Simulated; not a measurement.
SiP2O7: what each run costs

Cell: 20 atoms, space group P2_1/c, a = 4.345 Å, b = 7.235 Å, c = 6.356 Å, α = 90.00°, β = 103.69°, γ = 90.00°.

All runs are DFT with the program on 1 thread of Intel Xeon Platinum 8259CL CPU @ 2.50GHz (Skylake/Cascade Lake) (x86_64; 8 cores open to the job, memory cap 3.0 GiB, no GPU), a shared host.

(1) Rank the runs by wall time, shortest first.
A. single point, PBE, gradients read without the response of the cores, 550 eV, 5×3×4 k-points, smearing 0.02 eV
B. single point, PBE, gradients read without the response of the cores, 420 eV, 5×3×4 k-points, smearing 0.02 eV
C. single point, r2SCAN, gradients read without the response of the cores, 500 eV, 5×3×4 k-points, smearing 0.02 eV

## Answers

(1) B (25 s, 0.62 GiB), A (36 s, 0.73 GiB), C (52 s, 0.96 GiB).
